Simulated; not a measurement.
²⁰⁹Bi nuclear quadrupole resonance in V₂Bi₄O₁₁

Cell: a Materials Project structure (computed, not necessarily an observed phase), taken as it stands.

```
V Bi O
1.0
     5.57609    0.00000    0.00000
     0.13941    5.65196    0.00000
     0.12187    2.81095    7.55570
V Bi O
2 4 11
Direct
  0.47273 0.51572 0.98687
  0.03570 0.94603 0.98339
  0.99617 0.61886 0.63783
  0.00523 0.26839 0.33532
  0.51923 0.17425 0.66076
  0.52141 0.84697 0.31097
  0.74989 0.47278 0.47590
  0.23687 0.94947 0.48970
  0.74911 0.96279 0.49370
  0.23808 0.45332 0.48490
  0.65621 0.74062 0.99110
  0.17053 0.64405 0.98396
  0.91140 0.94027 0.18178
  0.28649 0.10186 0.97901
  0.53921 0.48923 0.78356
  0.51907 0.28411 0.19124
  0.91009 0.12768 0.78481
```

Atoms are numbered from 1 in the order listed; like atoms form one site, named after its first atom.

Computed with an electronic-structure code: DFT, r2SCAN, plane waves and PAW, scalar-relativistic, 500 eV cutoff, Γ-centred 4×4×3 k-points, Fermi–Dirac smearing 0.02 eV.

²⁰⁹Bi: I = 9/2, Q = -516.0 mb (year-2017 value). Static lattice, zero field.

Q: Predict the zero-field ²⁰⁹Bi lines of each site.

A: For I = 9/2 and η = 0 the lines are |C_Q|/24 times 1, 2, 3 and 4; η shifts the lowest up most. At large η the states mix, and weaker lines appear at sums of the main ones; lines under 5 % of the strongest are left out.

| site | atoms | V_zz (10²¹ V/m²) | C_Q (MHz) | η | line frequencies (MHz) |
| --- | --- | --- | --- | --- | --- |
| Bi3 | 3 | -27.6 | 345 | 0.18 | 17.9, 27.8, 42.8, 57.3 |
| Bi4 | 4 | -31.2 | 390 | 0.28 | 25.1, 30.5, 47.9, 55.6, 64.5 |
| Bi5 | 5 | -23.8 | 297 | 0.78 | 26.3, 32.7, 38.0, 47.0, 59.1 |
| Bi6 | 6 | -25.0 | 313 | 0.68 | 26.1, 35.5, 36.2, 50.1, 61.5 |

The largest force is 0.6 eV/Å, so the atoms aren't at the calculated equilibrium and relaxing them would move these values. Spin–orbit coupling is left out, which by the program's warning shifts gradients at and beside heavy atoms such as Bi by some per cent, and by up to a factor of two. Newer work puts Q(²⁰⁹Bi) near −420 mb, which would lower these couplings by about a fifth.

Hardware: 1 thread of AMD EPYC 7R43 64-Core Processor (Zen 3) (x86_64; 44 cores open to the job, memory cap 2.5 GiB, no GPU), a shared host with a load of 0.5 a core. Wall time 2.9 min, CPU time 2.9 min, peak memory 1.2 GiB.
